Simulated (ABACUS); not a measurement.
**InAs: equation of state with PBE**

The system is InAs.

```xyz
2
Lattice="0.0000 3.0180 3.0180 3.0180 0.0000 3.0180 3.0180 3.0180 0.0000" Properties=species:S:1:pos:R:3 pbc="T T T"
In    0.0000    0.0000    0.0000
As    4.5270    4.5270    4.5270
```

```
Program             : ABACUS 3.10.1
Task                : equation of state
Functional          : PBE
Potentials or basis : PseudoDojo NC SR 0.4.1 PBE standard
Cutoff              : 1361 eV
Density cutoff      : 5442 eV
Basis               : DZP LCAO (the cutoffs set its grid)
k mesh              : 8 × 8 × 8
Occupations         : fermi-dirac, width 0.05 eV
Spin                : no spin polarisation
```

```yaml
Equilibrium_volume: "29.96 Å³/atom (rough: see the caveat)"
Bulk_modulus: 48 GPa (rough)
```

Energy against volume, from the lowest point:
```tsv
volume (Å³/atom)	energy (meV/atom)
25.840	109.25
26.389	77.86
26.939	52.46
27.489	32.53
28.039	17.43
28.588	6.78
29.138	0.00
```

All runs of the series together: 37 s on 4 threads of AMD EPYC 7B13 (Zen 3) (shared host).

Caveat: the atomic orbitals were generated for these runs and aren't a published set; the minimum lies near or beyond the end of the volumes run; the basis of atomic orbitals isn't converged, which shifts pressures, moduli and gaps.
